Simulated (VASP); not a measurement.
Runs of VASP 6.6.1 on MgPb2WO6. The structure is cubic, space group Fm-3m (No. 225). Conventional cell: a = 8.085 Å, b = 8.085 Å, c = 8.085 Å, α = 90.00°, β = 90.00°, γ = 90.00°. Pb (site symmetry -43m) is surrounded by 12 O at 2.86 Å. Around W (site symmetry m-3m) lie 6 O at 1.95 Å. Mg (site symmetry m-3m) has 6 O at 2.09 Å as nearest neighbours. Around O (site symmetry 4mm) lie 1 W at 1.95 Å and 1 Mg at 2.09 Å. The cell comes from a database or a generator and needn't be the stable form of this composition.

```csv
task,level,potentials or basis,U,cell,cutoff (eV),smearing,other keys,gap on the mesh (eV),pressure (GPa),largest force (eV/Å)
electric field gradients,PBE+MBD-FI,"VASP PAW PBE potentials, release 64 (Pb_d, W_sv, Mg, O)",-,as given,520,gaussian 0.1 eV,-,2.46,(c),0.33
single point,PBEsol,"VASP PAW PBE potentials, release 64 (Pb_d, W_sv, Mg, O)",-,as given,520,gaussian 0.05 eV,-,2.40,-8.0,0.57
electron localisation function,revPBE+D4+U,"VASP PAW PBE potentials, release 54 (Pb_d, W_sv, Mg, O)",W d U = 3 eV,as given,520,tetrahedron,-,2.75,-3.8,0.18
single point,vdW-DF-cx,"VASP PAW PBE potentials, release 64 (Pb_d, W_sv, Mg, O)",-,as given,520,gaussian 0.1 eV,ISMEAR = 0; SIGMA = 0.1; NBANDS = 52,2.44,-7.0,0.46
single point,r2SCAN+rVV10,"VASP PAW PBE potentials, release 64 (Pb_d, W_sv, Mg, O)",-,as given,520,gaussian 0.05 eV,-,2.75,(a),0.57
single point,PBE+D2,"VASP PAW PBE potentials, release 64 (Pb_d_GW, W_sv_GW, Mg_sv_GW, O_GW)",-,volume scaled by 0.96,600,tetrahedron,-,2.48,2.4,(b)
```

Alike in all rows: no spin polarisation; k mesh 6 × 6 × 6.

Q: Estimate the missing entries.

A: (a) -8.4; (b) 0.07; (c) -6.0.

Caveats: spin-orbit coupling is left out, which as a rule narrows the gap of such compounds by several tenths of an eV; the PAW data sets were made with another functional, which shifts forces and pressure a little (some runs).

A k mesh can miss the band edges, and the runs leave out spin-orbit coupling on Pb, W.

The runs don't all hold the same shells in valence.

Time and hardware: 6 timed runs behind this (inputs of 10 atoms) took 1.7 to 7.5 min of wall time each (median 3.1 min), on one MPI rank of Intel Xeon 6975P-C (Granite Rapids). For example: PBEsol single point, 2.3 min; PBE+D2 single point, 2.6 min; vdW-DF-cx single point, 3.6 min. This isn't a like-for-like benchmark. The hosts were shared with other jobs, which can slow a run.
